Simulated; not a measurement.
K₂SnH₆O₆ — ¹¹⁹Sn Mössbauer parameters

Cell: an entry of the Crystallography Open Database (COD), its atoms then relaxed with PBE in this cell.

Space group R-3:H (No. 148); a = 6.5410, c = 12.8130 Å, γ = 120.00°.

| site | Wyckoff | site symmetry | x | y | z |
| --- | --- | --- | --- | --- | --- |
| K | 6c | 3. | 0.0000 | 0.0000 | 0.2896 |
| Sn | 3a | -3. | 0.0000 | 0.0000 | 0.0000 |
| H | 18f | 1 | 0.7701 | 0.6623 | 0.4711 |
| O | 18f | 1 | 0.8740 | 0.6302 | 0.4265 |

One atom of each set is listed; the run and its k-mesh use a cell of 15 atoms with edges of 5.70, 5.70, 5.70 Å.

Level of theory: DFT, PBE, plane waves and PAW, scalar-relativistic, 420 eV cutoff, Γ-centred 5×5×5 k-points, Fermi–Dirac smearing 0.02 eV.

Isomer shifts (against SnO₂) follow from the electron density at the nucleus, δ = α(ρ − ρ₀), with α = 0.099 mm s⁻¹ a₀³ and ρ₀ = 183191.44 a₀⁻³ from a line fitted to 8 measured compounds at this level of theory (rms miss 0.12 mm/s). ΔE_Q = ½eQV_zz(1 + η²/3)^½ with Q = -0.132 b for the 23.9 keV state.

Problem. Give the isomer shift and quadrupole splitting of each Sn site.

Solution. 

```tsv
site	atoms	first shell	ρ − ρ₀ (a₀⁻³)	δ (mm/s)	ΔE_Q (mm/s)	η
Sn	1	6 O at 2.10 Å	1.1	0.11	0.23	0.00
```

The shift of Sn is typical of Sn(IV) in an ionic setting.

Without spin–orbit coupling (the program notes it for Sn) the gradients can shift by some per cent, and by up to a factor of two, as the program warns. The entry's hydrogen positions were far off; the other atoms hardly move on relaxation.

Run time: the run behind this (15 atoms in its input) took 84 s of wall time on one thread of Arm Neoverse V1. The command was `dft run input.yaml --threads 1 --pin off --max-ram 2560MiB --backend cpu --events-out ev --progress --plain --runs-dir out`. The host was shared, so the time is rough. The program was a development build.
